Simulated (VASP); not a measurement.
# TlCl (Pm-3m) in VASP: further runs

Runs on TlCl. Level: BLYP. Tasks: single point, relaxation of cell and atoms.

Program: VASP 6.6.1. These are calculated values, not measurements. Logs are shortened: lines on timing, memory, paths and dates and some standing lists are left out, and cuts for length are marked.

## (1) The cell of the first run

It takes space group Pm-3m (No. 221, cubic). Conventional cell: a = 4.019 Å, b = 4.019 Å, c = 4.019 Å, α = 90.00°, β = 90.00°, γ = 90.00°. Within 4.6 Å of Tl (site symmetry m-3m) lie 8 Cl at 3.48 Å and 6 Tl at 4.02 Å. Within 4.6 Å of Cl (site symmetry m-3m) lie 8 Tl at 3.48 Å and 6 Cl at 4.02 Å.

## (2) Single point, BLYP

INCAR

```
SYSTEM = TlCl
PREC = Accurate
ENCUT = 500
EDIFF = 1E-6
ISMEAR = 0
SIGMA = 0.02
LREAL = .FALSE.
LASPH = .TRUE.
NELM = 120
ALGO = Normal
ISIF = 2
LWAVE = .FALSE.
LCHARG = .FALSE.
GGA = B5
ALDAX = 1.0
AGGAX = 1.0
AGGAC = 1.0
ALDAC = 0.0
NBANDS = 17
GGA_COMPAT = .FALSE.
```

KPOINTS

```
Automatic mesh
0
G
  6 6 6
  0 0 0
```

POSCAR

```
TlCl
1.0
    4.0186361261      0.0000000000      0.0000000000
    0.0000000000      4.0186361261      0.0000000000
    0.0000000000      0.0000000000      4.0186361261
Tl Cl
1 1
Direct
    0.0000000000      0.0000000000      0.0000000000
    0.5000000000      0.5000000000      0.5000000000
```

Potentials or basis: VASP PAW PBE potentials, release 64 (Tl_d, Cl).

Launch:

```
$ cat potpaw_PBE.64/Tl_d/POTCAR potpaw_PBE.64/Cl/POTCAR > POTCAR
$ mpirun -np 1 vasp_std > vasp.out
```

OUTCAR:

```text
SYSTEM = TlCl
   PREC = Accurate
   ENCUT = 500
   EDIFF = 1E-6
   ISMEAR = 0
   LREAL = .FALSE.
   LASPH = .TRUE.
   NELM = 120
   ISIF = 2
   GGA = B5

 ion  position               nearest neighbor table
   1  0.000  0.000  0.000-
   2  0.500  0.500  0.500-

  LATTYP: Found a simple cubic cell.
 ALAT       =     4.0186361261

  Lattice vectors:

 A1 = (   4.0186361261,   0.0000000000,   0.0000000000)
 A2 = (   0.0000000000,   4.0186361261,   0.0000000000)
 A3 = (   0.0000000000,   0.0000000000,   4.0186361261)

Analysis of symmetry for initial positions (statically):
=====================================================================
 Subroutine PRICEL returns:
 Original cell was already a primitive cell.

 Routine SETGRP: Setting up the symmetry group for a
 simple cubic supercell.

 Subroutine GETGRP returns: Found 48 space group operations
 (whereof 48 operations were pure point group operations)
 out of a pool of 48 trial point group operations.

The static configuration has the point symmetry O_h .

Analysis of symmetry for dynamics (positions and initial velocities):
=====================================================================
 Subroutine PRICEL returns:
 Original cell was already a primitive cell.

 Routine SETGRP: Setting up the symmetry group for a
 simple cubic supercell.

 Subroutine GETGRP returns: Found 48 space group operations
 (whereof 48 operations were pure point group operations)
 out of a pool of 48 trial point group operations.

The dynamic configuration has the point symmetry O_h .

 Subroutine INISYM returns: Found 48 space group operations
 (whereof 48 operations are pure point group operations),
 and found     1 'primitive' translations

----------------------------------------------------------------------------------------

                                     Primitive cell

  volume of cell :      64.8987

  direct lattice vectors                    reciprocal lattice vectors
     4.018636126  0.000000000  0.000000000     0.248840644  0.000000000  0.000000000
     0.000000000  4.018636126  0.000000000     0.000000000  0.248840644  0.000000000
     0.000000000  0.000000000  4.018636126     0.000000000  0.000000000  0.248840644

  length of vectors
     4.018636126  4.018636126  4.018636126     0.248840644  0.248840644  0.248840644

  position of ions in fractional coordinates (direct lattice)
     0.000000000  0.000000000  0.000000000
     0.500000000  0.500000000  0.500000000

  ion indices of the primitive-cell ions
   primitive index   ion index
                 1           1
                 2           2

----------------------------------------------------------------------------------------

 KPOINTS: Automatic mesh

Automatic generation of k-mesh.
 Grid dimensions read from file:
 generate k-points for:    6    6    6

 Generating k-lattice:

  Cartesian coordinates                     Fractional coordinates (reciprocal lattice)
     0.041473441  0.000000000  0.000000000     0.166666667  0.000000000  0.000000000
     0.000000000  0.041473441  0.000000000     0.000000000  0.166666667  0.000000000
     0.000000000  0.000000000  0.041473441     0.000000000  0.000000000  0.166666667

  Length of vectors
     0.041473441  0.041473441  0.041473441

  Shift w.r.t. Gamma in fractional coordinates (k-lattice)
     0.000000000  0.000000000  0.000000000

 Subroutine IBZKPT returns following result:
 ===========================================

 Found     20 irreducible k-points:

 Following reciprocal coordinates:
            Coordinates               Weight
  0.000000  0.000000  0.000000      1.000000
  0.166667  0.000000  0.000000      6.000000
  0.333333  0.000000  0.000000      6.000000
  0.500000  0.000000  0.000000      3.000000
  0.166667  0.166667  0.000000     12.000000
  0.333333  0.166667  0.000000     24.000000
[... 12 lines left out ...]
  0.500000  0.500000  0.333333      6.000000
  0.500000  0.500000  0.500000      1.000000
   k-points           NKPTS =     20   k-points in BZ     NKDIM =     20   number of bands    NBANDS=     17
   number of dos      NEDOS =    301   number of ions     NIONS =      2
   total plane-waves  NPLWV =  27000
   dimension x,y,z NGX =    30 NGY =   30 NGZ =   30
   dimension x,y,z NGXF=    60 NGYF=   60 NGZF=   60
   ions per type =               1   1
   NGX,Y,Z   is equivalent  to a cutoff of  12.41, 12.41, 12.41 a.u.
   NGXF,Y,Z  is equivalent  to a cutoff of  24.82, 24.82, 24.82 a.u.
 SYSTEM =  TlCl
   PREC   = accura    normal or accurate (medium, high low for compatibility)
   ISTART =      0    job   : 0-new  1-cont  2-samecut
   ICHARG =      2    charge: 1-file 2-atom 10-const
   ISPIN  =      1    spin polarized calculation?
   LNONCOLLINEAR =      F non collinear calculations
   LSORBIT =      F    spin-orbit coupling
   LASPH  =      T    aspherical Exc in radial PAW
   ENCUT  =  500.0 eV  36.75 Ry    6.06 a.u.   7.33  7.33  7.33*2*pi/ulx,y,z
   NELM   =    120;   NELMIN=  2; NELMDL= -5     # of ELM steps
   EDIFF  = 0.1E-05   stopping-criterion for ELM
   LREAL  =      F    real-space projection
   EDIFFG = 0.1E-04   stopping-criterion for IOM
   NSW    =      0    number of steps for IOM
   IBRION =     -1    ionic relax: 0-MD 1-quasi-New 2-CG
   NFREE  =      0    steps in history (QN), initial steepest desc. (CG)
   ISIF   =      2    stress and relaxation
   ISYM   =      2    0-nonsym 1-usesym 2-fastsym
   POTIM  = 0.5000    time-step for ionic-motion
   TEBEG  =    0.0;   TEEND  =   0.0 temperature during run
   PSTRESS=    0.0 pullay stress
   NELECT =      20.0000    total number of electrons
   NUPDOWN=      -1.0000    fix difference up-down
   EMIN   =  10.00;   EMAX   =-10.00  energy-range for DOS
   EFERMI =   0.00;   METHOD = LEGACY
   ISMEAR =     0;   SIGMA  =   0.02  broadening in eV -4-tet -1-fermi 0-gaus
   EFERMI_NEDOS =   21; number of points for ismear=-14 and -15
   IALGO  =     38    algorithm
   IMIX   =      4    mixing-type and parameters
     AMIX     =   0.40;   BMIX     =  1.00
     AMIX_MAG =   1.60;   BMIX_MAG =  1.00
  volume/ion in A,a.u.               =      32.45       218.98
  Fermi-wavevector in a.u.,A,eV,Ry     =   1.105790  2.089641 16.636828  1.222772
  Thomas-Fermi vector in A             =   2.242282
   LORBIT       =      0    0 simple, 1 ext, 2 COOP (PROOUT), +10 PAW based schemes
   GGA     = B5    functional components
   LHFCALC =     F    Hartree Fock is set to
   AEXX    =    0.0000 exact exchange contribution
   IVDW    =     0    specifies the selected vdW correction
   LEPSILON=     F    determine dielectric tensor
   LRPA    =     F    only Hartree local field effects (RPA)
 non-spin polarized calculation
 Gauss-broadening in eV      SIGMA  =   0.02
  energy-cutoff  :      500.00
  volume of cell :       64.90
 maximum number of plane-waves:      1664
 NGX is ok and might be reduce to    30
   NGX = 15   NGY = 15   NGZ = 15

 number of electron      20.0000009 magnetization

 Free energy of the ion-electron system (eV)
  ---------------------------------------------------
  ext. energy  EPLUGINS =         0.00000000
  ---------------------------------------------------
  free energy    TOTEN  =        -5.44629536 eV

  energy without entropy =       -5.44629536  energy(sigma->0) =       -5.44629536

 E-fermi :   1.7016     XC(G=0):  -8.0634

 val. band max:        1.5806190917   @ k =   0.5000   0.0000   0.0000
 cond. band min:       4.0233292324   @ k =   0.5000   0.0000   0.0000
 fundamental gap:      2.4427101407
 Fermi energy:         1.7016493721

 k-point     1 :       0.0000    0.0000    0.0000
  band No.  band energies     occupation
      1     -11.3629      2.00000
      2      -8.1134      2.00000
      3      -8.1134      2.00000
      4      -7.9499      2.00000
      5      -7.9499      2.00000
      6      -7.9499      2.00000
[... 9 lines left out ...]
     16      12.9511      0.00000
     17      15.6705      0.00000

 k-point     2 :       0.1667    0.0000    0.0000
  band No.  band energies     occupation
      1     -11.3251      2.00000
      2      -8.1114      2.00000
      3      -8.0833      2.00000
      4      -7.9620      2.00000
      5      -7.9620      2.00000
      6      -7.9488      2.00000
[... 9 lines left out ...]
     16      14.2003      0.00000
     17      15.4407      0.00000

 k-point     3 :       0.3333    0.0000    0.0000
  band No.  band energies     occupation
      1     -11.2472      2.00000
      2      -8.1075      2.00000
      3      -8.0243      2.00000
      4      -7.9860      2.00000
      5      -7.9860      2.00000
      6      -7.9466      2.00000
[... 9 lines left out ...]
     16      13.8829      0.00000
     17      15.7380      0.00000

 k-point     4 :       0.5000    0.0000    0.0000
  band No.  band energies     occupation
      1     -11.2068      2.00000
      2      -8.1055      2.00000
      3      -7.9979      2.00000
      4      -7.9979      2.00000
      5      -7.9956      2.00000
      6      -7.9455      2.00000
[... 9 lines left out ...]
     16      14.6861      0.00000
     17      15.7686      0.00000
[... 263 lines left out ...]
      1     -11.0732      2.00000
      2      -8.0401      2.00000
      3      -8.0227      2.00000
      4      -8.0045      2.00000
      5      -7.9602      2.00000
      6      -7.9275      2.00000
[... 9 lines left out ...]
     16      13.4934      0.00000
     17      17.6345      0.00000

 k-point    19 :       0.5000    0.5000    0.3333
  band No.  band energies     occupation
      1     -11.0454      2.00000
      2      -8.0378      2.00000
      3      -8.0378      2.00000
      4      -8.0328      2.00000
      5      -7.9434      2.00000
      6      -7.9090      2.00000
[... 9 lines left out ...]
     16      13.6871      0.00000
     17      17.9353      0.00000

 k-point    20 :       0.5000    0.5000    0.5000
  band No.  band energies     occupation
      1     -11.0138      2.00000
      2      -8.0545      2.00000
      3      -8.0545      2.00000
      4      -8.0545      2.00000
      5      -7.9084      2.00000
      6      -7.9084      2.00000
[... 9 lines left out ...]
     16      13.9050      0.00000
     17      17.5162      0.00000

------------------------ aborting loop because EDIFF is reached ----------------------------------------

  FORCE on cell =-STRESS in cart. coord.  units (eV):
  Direction    XX          YY          ZZ          XY          YZ          ZX
  --------------------------------------------------------------------------------------
  -------------------------------------------------------------------------------------
  Total       -0.0348604     -0.0348604     -0.0348604     -0.0000000      0.0000000     -0.0000000
  in kB       -0.8606122     -0.8606122     -0.8606122     -0.0000000      0.0000000     -0.0000000
  external PRESSURE =      -0.8606122 kB  Pullay stress =       0.0000000 kB

 VOLUME and BASIS-vectors are now :
 -----------------------------------------------------------------------------
  energy-cutoff  :      500.00
  volume of cell :       64.90
      direct lattice vectors                 reciprocal lattice vectors
     4.018636126  0.000000000  0.000000000     0.248840644  0.000000000  0.000000000
     0.000000000  4.018636126  0.000000000     0.000000000  0.248840644  0.000000000
     0.000000000  0.000000000  4.018636126     0.000000000  0.000000000  0.248840644

 POSITION                                       TOTAL-FORCE (eV/Angst)
 -----------------------------------------------------------------------------------
      0.00000      0.00000      0.00000         0.000000      0.000000      0.000000
      2.00932      2.00932      2.00932         0.000000      0.000000      0.000000
 -----------------------------------------------------------------------------------
    total drift:                                0.000000      0.000000     -0.000000

  FREE ENERGIE OF THE ION-ELECTRON SYSTEM (eV)
  ---------------------------------------------------
  free  energy   TOTEN  =        -5.4462953581 eV

  energy  without entropy=       -5.4462953581  energy(sigma->0) =       -5.44629536
```

Run time: 13 s. Hardware: 1 thread of Intel Xeon 6975P-C (Granite Rapids), shared host; peak memory 0.17 GiB.

What came out:

```yaml
Free_energy: -5.4463 eV
Pressure: -0.1 GPa
Band_gap_on_the_k_mesh: 2.44 eV
```

Levels at points of the mesh, in eV from the valence-band top:
```csv
k point,band 7,band 8,band 9,band 10,band 11,band 12,band 13,band 14
"(0.00, 0.00, 0.00)",-4.30,-0.91,-0.91,-0.91,7.20,7.20,7.20,8.34
"(0.50, 0.00, 0.00)",-4.73,-0.59,-0.59,0.00,2.44,6.40,6.40,9.43
"(0.50, 0.50, 0.00)",-3.29,-2.04,-2.04,-0.54,4.75,4.75,7.72,8.64
"(0.50, 0.50, 0.50)",-2.45,-1.32,-1.32,-1.32,3.01,3.01,3.01,12.32
```

Caveat: the PAW data sets were made with another functional, which shifts forces and pressure a little; spin-orbit coupling is left out, which moves the levels of the heavy elements. A k mesh can miss the band edges.

## (3) Relaxation of cell and atoms, BLYP

This run uses another cell than the first one, of 28.18 Å³/atom.

INCAR

```
PREC = Accurate ; ENCUT = 500
EDIFF = 1E-7 ; ISMEAR = 0
SIGMA = 0.02 ; LREAL = F
LASPH = T ; NELM = 120
ALGO = Normal ; ISIF = 3
LWAVE = F ; LCHARG = F
GGA = B5 ; ALDAX = 1.0
AGGAX = 1.0 ; AGGAC = 1.0
ALDAC = 0.0 ; IBRION = 2
NSW = 80 ; EDIFFG = -0.005
GGA_COMPAT = F ; NELMIN = 4
```

KPOINTS

```
Automatic mesh
0
Gamma
  6 6 6
```

POSCAR

```
TlCl
1.0
    3.8340000000      0.0000000000      0.0000000000
    0.0000000000      3.8340000000      0.0000000000
    0.0000000000      0.0000000000      3.8340000000
Tl Cl
1 1
Direct
    0.0000000000      0.0000000000      0.0000000000
    0.5000000000      0.5000000000      0.5000000000
```

Potentials or basis: VASP PAW PBE potentials, release 64 (Tl_d, Cl).

Launch:

```
$ cat potpaw_PBE.64/Tl_d/POTCAR potpaw_PBE.64/Cl/POTCAR > POTCAR
$ mpirun -np 1 vasp_std > vasp.out
```

OUTCAR:

```text
PREC = Accurate
   ENCUT = 500
   EDIFF = 1E-7
   ISMEAR = 0
   LREAL = F
   LASPH = T
   NELM = 120
   ISIF = 3
   GGA = B5
   IBRION = 2
   NSW = 80
   EDIFFG = -0.005
   NELMIN = 4

 ion  position               nearest neighbor table
   1  0.000  0.000  0.000-   2 3.32   2 3.32   2 3.32   2 3.32   2 3.32   2 3.32   2 3.32   2 3.32

   2  0.500  0.500  0.500-   1 3.32   1 3.32   1 3.32   1 3.32   1 3.32   1 3.32   1 3.32   1 3.32

  LATTYP: Found a simple cubic cell.
 ALAT       =     3.8340000000

  Lattice vectors:

 A1 = (   3.8340000000,   0.0000000000,   0.0000000000)
 A2 = (   0.0000000000,   3.8340000000,   0.0000000000)
 A3 = (   0.0000000000,   0.0000000000,   3.8340000000)

Analysis of symmetry for initial positions (statically):
=====================================================================
 Subroutine PRICEL returns:
 Original cell was already a primitive cell.

 Routine SETGRP: Setting up the symmetry group for a
 simple cubic supercell.

 Subroutine GETGRP returns: Found 48 space group operations
 (whereof 48 operations were pure point group operations)
[... 152 lines left out ...]

 number of electron      19.9999993 magnetization

 Free energy of the ion-electron system (eV)
  ---------------------------------------------------
  ext. energy  EPLUGINS =         0.00000000
  ---------------------------------------------------
  free energy    TOTEN  =        -5.35902452 eV

  energy without entropy =       -5.35902452  energy(sigma->0) =       -5.35902452

------------------------ aborting loop because EDIFF is reached ----------------------------------------

  FORCE on cell =-STRESS in cart. coord.  units (eV):
  Direction    XX          YY          ZZ          XY          YZ          ZX
  --------------------------------------------------------------------------------------
  -------------------------------------------------------------------------------------
  Total        1.2506369      1.2506369      1.2506369      0.0000000      0.0000000      0.0000000
  in kB       35.5537571     35.5537571     35.5537571      0.0000000      0.0000000      0.0000000
  external PRESSURE =      35.5537571 kB  Pullay stress =       0.0000000 kB
[... 95 lines left out ...]
--------------------------------------- Ionic step        4  -------------------------------------------

 number of electron      19.9999994 magnetization

 Free energy of the ion-electron system (eV)
  ---------------------------------------------------
  ext. energy  EPLUGINS =         0.00000000
  ---------------------------------------------------
  free energy    TOTEN  =        -5.43904507 eV

  energy without entropy =       -5.43904507  energy(sigma->0) =       -5.43904507

 E-fermi :   1.7028     XC(G=0):  -8.0803

 val. band max:        1.6172026102   @ k =   0.5000   0.0000   0.0000
 cond. band min:       4.0538605644   @ k =   0.5000   0.0000   0.0000
 fundamental gap:      2.4366579542
 Fermi energy:         1.7028493995

 k-point     1 :       0.0000    0.0000    0.0000
  band No.  band energies     occupation
      1     -11.3456      2.00000
      2      -8.0795      2.00000
      3      -8.0795      2.00000
      4      -7.9143      2.00000
      5      -7.9143      2.00000
      6      -7.9143      2.00000
      7      -2.6931      2.00000
      8       0.6972      2.00000
      9       0.6972      2.00000
     10       0.6972      2.00000
     11       8.8368      0.00000
     12       8.8368      0.00000
     13       8.8368      0.00000
     14       9.9502      0.00000
[... 350 lines left out ...]
  FREE ENERGIE OF THE ION-ELECTRON SYSTEM (eV)
  ---------------------------------------------------
  free  energy   TOTEN  =        -5.4390450674 eV

  energy  without entropy=       -5.4390450674  energy(sigma->0) =       -5.43904507

 reached required accuracy - stopping structural energy minimisation
```

CONTCAR:

```text
TlCl
   1.00000000000000
     4.0134247237096945   -0.0000000000000000    0.0000000000000000
     0.0000000000000000    4.0134247237096945    0.0000000000000000
    -0.0000000000000000    0.0000000000000000    4.0134247237096945
  Tl              Cl
     1     1
Direct
     0.0000000000000000    0.0000000000000000    0.0000000000000000
     0.5000000000000000    0.5000000000000000    0.5000000000000000

  0.00000000E+00  0.00000000E+00  0.00000000E+00
  0.00000000E+00  0.00000000E+00  0.00000000E+00
```

It took 36 s on 1 thread of Intel Xeon 6975P-C (Granite Rapids), shared host; peak memory 0.15 GiB.

Results:

| Quantity | Value |
| --- | --- |
| Free energy | -5.4390 eV |
| Relaxed volume | 32.32 Å³/atom |
| Relaxed cell | a = 4.013 Å, b = 4.013 Å, c = 4.013 Å, α = 90.00°, β = 90.00°, γ = 90.00° |
| Space group after relaxing (to 0.1 Å) | Pm-3m (No. 221) |
| Energy gained by relaxing | 40.0 meV/atom |
| Ionic steps | 4 |
| Pressure after relaxing | 0.0 GPa |
| Band gap on the k mesh | 2.44 eV |

Step by step:
| step | energy change (eV) | largest force (eV/Å) | pressure (GPa) | volume (Å³) |
| --- | --- | --- | --- | --- |
| 1 | 0.0000 | 0.0000 | 3.56 | 56.36 |
| 2 | -0.0712 | 0.0000 | 0.98 | 61.61 |
| 3 | -0.0798 | 0.0000 | -0.13 | 65.08 |
| 4 | -0.0800 | 0.0000 | -0.01 | 64.65 |

Final structure:
```
Tl Cl
1.0
     4.01342    0.00000    0.00000
     0.00000    4.01342    0.00000
     0.00000    0.00000    4.01342
Tl Cl
1 1
Direct
  0.00000 0.00000 0.00000
  0.50000 0.50000 0.50000
```

Caveat: the PAW data sets were made with another functional, which shifts forces and pressure a little; spin-orbit coupling is left out, which moves the levels of the heavy elements.
